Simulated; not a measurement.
## LiCd: how the energy converges with the cutoff

LiCd, P1, a = 4.727 Å, b = 4.649 Å, c = 4.670 Å, α, β, γ = 61.1°, 60.6°, 60.9°. The program: PBE, PAW, cutoff varied, Γ-centred 8×8×8 mesh on 4 atoms, Gaussian smearing 0.10 eV; no spin polarisation. Single points at one geometry with displaced atoms, the cutoff alone changed; ΔE is the energy at zero smearing over the run at 600 eV. The runs up to 350 eV lie under the cutoff recommended for these PAW datasets.

| cutoff (eV) | ΔE (meV/atom) |
| --- | --- |
| 200 | 6620.44 |
| 250 | 815.41 |
| 300 | 65.03 |
| 350 | ? |
| 420 | 1.07 |

Question: Assume ΔE falls exponentially with the cutoff, fit y = ln ΔE against x, the cutoff in eV, to the other rows, and predict the missing value.

Answer: y = 8.798, 6.704, 4.175, 0.068. Means x = 292.5, y = 4.9363; Σ(Δx)² = 26675, ΣΔxΔy = -1059; the slope is their ratio. y = 16.55 − 0.03969 x, a factor of ten per 58 eV. At 350 eV this gives ΔE = 14.27 meV/atom. The run gave 3.35, a ratio of 4.26. Between neighbouring rows the decay runs from a factor of ten per 39 eV to one per 141 eV, so one exponential is only a rough guide. The fast fall gives way to a slow tail.

Timing: 6 of the runs behind this (PBE single point; inputs of 4 atoms) needed 9.3 to 30 s of wall time each (median 14 s), on 2 threads (processor not recorded). The program was a development build.
